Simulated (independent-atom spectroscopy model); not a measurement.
# X-ray fluorescence of TaFeP

Material: TaFeP, density 11.915 g/cm³ (from a DFT-relaxed cell). Calculated with the Sherman equation for a thick sample under monochromatic light: primary fluorescence only, ideal detector. Only a fixed set of main lines is modelled (Kα, Kβ; from Sc Lℓ, Lη, Lα, Lβ1-4,6,15, Lγ1-3; from Gd Mα and Mβ, which are rough), and Siegbahn partners within 80 eV are merged at their weighted mean. Lines under 1 keV or 0.3 % are left out.

Input settings:

```yaml
task: "xrf"
elements: ["Ta", "Fe", "P"]
counts: [1, 1, 1]
density: 11.915   # g/cm^3
photon_energy: 30.0   # keV
incidence_angle: 45   # deg
take_off_angle: 45   # deg
```

Conditions: 30 keV photons, incidence 45°, take-off 45° from the surface.

```
energy (keV)  assignment  relative intensity  depth (μm)
       1.709    Ta Mα1,2                 2.7        0.43
       1.766       Ta Mβ                0.64        0.30
       6.400    Fe Kα1,2                32.1         2.4
       7.058    Fe Kβ1,3                 5.4         3.1
       7.173       Ta Lℓ                 3.4         2.3
       8.140    Ta Lα1,2               100.0         3.1
       8.428       Ta Lη                 1.9         3.3
       9.213      Ta Lβ4                20.7         4.1
       9.316      Ta Lβ6                 1.5         4.2
       9.343      Ta Lβ1                89.7         4.2
       9.488      Ta Lβ3                28.2         4.4
       9.651   Ta Lβ2,15                25.9         4.6
      10.895      Ta Lγ1                13.0         3.4
      11.251    Ta Lγ2,3                 8.3         2.9
```

The depth is the 1/e sampling depth of each line in this geometry.

No peak is listed for P: its lines are not excited, lie outside the range or fall under the cut.
